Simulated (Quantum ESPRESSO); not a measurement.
Runs of Quantum ESPRESSO 7.5 on YS. Symmetry: Fm-3m, No. 225, cubic system. The conventional cell has a = 5.487 Å, b = 5.487 Å, c = 5.487 Å, α = 90.00°, β = 90.00°, γ = 90.00°. Around Y (site symmetry m-3m) lie 6 S at 2.74 Å. S (site symmetry m-3m) has 6 Y at 2.74 Å as nearest neighbours. 

| task | level | potentials or basis | cell | k mesh | cutoff (eV) | form of the LDA correlation | SCF threshold | symmetry | gap on the mesh (eV) | pressure (GPa) | V0 of scaled cells (Å³/atom) | B0 (GPa) |
| --- | --- | --- | --- | --- | --- | --- | --- | --- | --- | --- | --- | --- |
| equation of state | LDA | GBRV 1.5 LDA | as given | 8 × 8 × 8 | 612 | PZ81 | 4e-10 Ry | - | - | - | (b) | (a) |
| equation of state | r2SCAN | SG15 PBE 1.2 | as given | 6 × 6 × 6 | 952 | - | 1e-08 Ry | off | - | - | 21.09 | 100 |
| band structure | LDA | GBRV 1.5 LDA | as given | 8 × 8 × 8 | 612 | PZ81 | 4e-10 Ry | - | none | -3.9 | - | - |
| single point | PBEsol | GBRV 1.5 PBEsol | as given | 8 × 8 × 8 | 612 | - | 4e-10 Ry | - | none | -1.5 | - | - |
| single point | PBEsol | GBRV 1.5 PBEsol | atoms moved at random, drawn with an rms of 0.05 Å | 8 × 8 × 8 | 612 | - | 4e-10 Ry | - | none | -1.3 | - | - |

Alike in all rows: no spin polarisation; smearing fermi-dirac 0.05 eV.

Q: Fill in the values left out.

A: (a) 111; (b) 19.89.

Caveats: the potentials were made for another functional, which shifts forces and pressure (some runs); some levels on the path didn't converge (some runs).

A k mesh can miss the band edges, and the runs leave out spin-orbit coupling on Y.

A gap of «none» marks a metal or a gap under the smearing width.

Wall time of the runs with 2 atoms in the input: LDA band structure, 19 s; PBEsol single point (2 runs), 12 to 39 s each; LDA equation of state, 55 s; r2SCAN equation of state, 12 min. They ran on 2 MPI ranks of Arm Neoverse V2. Launch command of the longest: `OMP_NUM_THREADS=1 mpirun -n 2 pw.x -nk 2 -in pw.in > pw.out`. This isn't a like-for-like benchmark. The hosts were shared with other jobs.
